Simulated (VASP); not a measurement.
HfPbO3, 5 atoms in the cell. Symmetry: Pm-3m, No. 221, cubic system. The conventional cell has a = 4.155 Å, b = 4.155 Å, c = 4.155 Å, α = 90.00°, β = 90.00°, γ = 90.00°. Around Hf (site symmetry m-3m) lie 6 O at 2.08 Å. Pb (site symmetry m-3m) has 12 O at 2.94 Å as nearest neighbours. O (site symmetry 4/mmm) has 2 Hf at 2.08 Å as nearest neighbours. The cell comes from a database or a generator and needn't be the stable form of this composition.

| Property | Result |
| --- | --- |
| Program | VASP 6.6.1 |
| Task | relaxation of cell and atoms |
| Functional | PBE |
| Potentials or basis | VASP PAW PBE potentials, release 64 (Hf_pv, Pb_d, O) |
| Cutoff | 600 eV |
| k mesh | 8 × 8 × 8 |
| Occupations | gaussian, width 0.02 eV |
| Spin | no spin polarisation |
| Dipole correction | no |
| Further INCAR settings | ALGO = Normal; EDIFF = 1e-07; IBRION = 2; EDIFFG = -0.005; NSW = 100; ISIF = 3 |

Potentials or basis: VASP PAW PBE potentials, release 64 (Hf_pv, Pb_d, O).

The run is started by

```sh
$ cat potpaw_PBE.64/Hf_pv/POTCAR potpaw_PBE.64/Pb_d/POTCAR potpaw_PBE.64/O/POTCAR > POTCAR
$ mpirun -np 1 vasp_std > vasp.out
```

Hardware: 1 thread of Intel(R) Xeon(R) 6975P-C (Granite Rapids), on a shared host.

Problem. How long does it take, and how much memory?

Solution. Run time: 66 s on 1 thread of Intel(R) Xeon(R) 6975P-C (Granite Rapids), on a shared host, peak memory 0.27 GiB. Counts: scf iterations 35, k points 35, ion steps 3.
